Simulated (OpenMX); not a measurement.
# TlCl (Pm-3m) in OpenMX: phonons with PBE

Aim: the phonons of TlCl with PBE.

Program: OpenMX 3.8.5. These are calculated values, not measurements. Logs are shortened: lines on timing, memory, paths and dates and some standing lists are left out, and cuts for length are marked.

## 1. The crystal as given

It takes space group Pm-3m (No. 221, cubic). Conventional cell: a = 3.834 Å, b = 3.834 Å, c = 3.834 Å, α = 90.00°, β = 90.00°, γ = 90.00°. Around Tl (site symmetry m-3m) lie 8 Cl at 3.32 Å. Cl (site symmetry m-3m) has 8 Tl at 3.32 Å as nearest neighbours.

## 2. Phonons, PBE

Potentials or basis: OpenMX 2013 PBE set, Tl8.0-s3p2d2f1, Cl7.0-s2p2d1f1, grid cutoff 700 Ry.

No new run: the results of the series are fitted here.

Results:

- Highest phonon frequency at Γ, LO-TO splitting left out: 60 cm⁻¹

Phonon frequencies in cm⁻¹ (negative: imaginary):
| q point | frequencies |
| --- | --- |
| (0.000, 0.000, 0.000) | 0 0 0 60 60 60 |

Caveat: cell and atoms weren't relaxed in this basis first, which shifts the frequencies. The run has no spin-orbit coupling, so splittings on Tl are missing.
